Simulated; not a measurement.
**Zr3Al, one cell by several methods**

```
Zr Al
1.0
     4.39170    0.00000    0.00000
     0.00000    4.39170    0.00000
     0.00000    0.00000    4.39170
Zr Al
3 1
Direct
  0.00000 0.50000 0.50000
  0.50000 0.00000 0.50000
  0.50000 0.50000 0.00000
  0.00000 0.00000 0.00000
```

Atom numbers follow the list: Zr1, Zr2, Zr3, Al4.

The cell is COD entry 1527791, as deposited and not checked against the literature; nothing was relaxed.

Spin polarisation is left out, and whether a magnetic state lies lower isn't shown here.

Levels of theory: DFT, PBE, PAW with the program's default frozen-core files, scalar-relativistic; DFT, PBE, all-electron PAW with datasets made for the crystal, scalar-relativistic; DFT, PBE, all-electron LAPW, scalar-relativistic.

For PAW: a Γ-centred 8×8×8 k mesh, Fermi–Dirac smearing of 0.08 eV, cutoff 420 eV, no spin polarisation. The crystal-made all-electron datasets (AE datasets) take a cutoff of 240 eV at this cell. LAPW targets a basis error of 0.5 meV/atom. The runs share mesh, smearing and spin set-up. Plane-wave (PAW) pressures include the program's estimate of the Pulay term.

Stress and pressure are positive in compression.

Levels count from the Fermi level.

```
                      quantity     PAW  AE datasets    LAPW
                pressure (GPa)   -0.71        -0.70   -0.70
highest filled level at X (eV)  -0.426       -0.425  -0.425
  lowest empty level at X (eV)   0.654        0.654   0.654
highest filled level at M (eV)  -0.344       -0.344  -0.343
  lowest empty level at M (eV)   0.759        0.759   0.759
highest filled level at Γ (eV)  -1.667       -1.666  -1.666
  lowest empty level at Γ (eV)   0.951        0.948   0.948
```

PAW's pressure differs from the LAPW value by about 0.01 GPa or less.

Timing: 3 timed runs behind this (inputs of 4 atoms) needed 25 to 55 s of wall time each, on one thread (processor not recorded). The program was a development build.
